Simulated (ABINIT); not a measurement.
Here is an ABINIT 10.8.3 (patched build) calculation.

The input run.abi:

```
# Pseudopotentials
pp_dirpath "./"
pseudos "Cu.GGA_PBE-JTH.xml, Cl.GGA_PBE-JTH.xml"

# Structure
acell 3.91 3.91 6.42 Angstrom
rprim
     1.0000000000     0.0000000000     0.0000000000
    -0.5000000000     0.8660254038     0.0000000000
     0.0000000000     0.0000000000     1.0000000000
ntypat 2
znucl 29 17
natom 4
typat 1 1 2 2
xred
     0.6643930000     0.3347560000     0.5018240000
     0.3487260000     0.6709090000    -0.0022210000
     0.6772260000     0.3477820000     0.8971440000
     0.3238630000     0.6665270000     0.3818870000
chkprim 0
chksymtnons 0
tolsym 1.0e-6

# Plane-wave basis
ecut 707.496042 eV
pawecutdg 48.0

# k points
kptopt 1
ngkpt 8 8 4
nshiftk 1
shiftk 0.0 0.0 0.0

# Exchange and correlation
ixc 11

# Bands and occupations
nband 32
occopt 3
tsmear 0.00183747

# SCF cycle
nstep 100
tolvrs 1.0e-9

# Output
iomode 3
prtwf 0
prteig 0
prtebands 0
prtden 1
prtvha 1
prtvclmb 1
prtpot 1
```

Potentials or basis: JTH PAW PBE v2.0.

Command:

```bash
$ abinit run.abi > log 2>&1
```

Task: Estimate the pressure.

Result: -2.2 GPa.

Task: What does it give for the largest force?

Result: 0.308 eV/Å.

Task: Predict the band gap on the k mesh.

Result: 0.45 eV, direct.

Forces on the atoms (eV/Å):
```
Cu  -0.030 -0.011  0.024
Cu  -0.078  0.059  0.079
Cl   0.063 -0.082 -0.290
Cl   0.045  0.033  0.186
```

Time and hardware: the PBE single point behind this (4 atoms in its input) took 14 min of wall time on one thread of Intel Xeon Platinum 8375C (Ice Lake). The host was shared with other jobs.
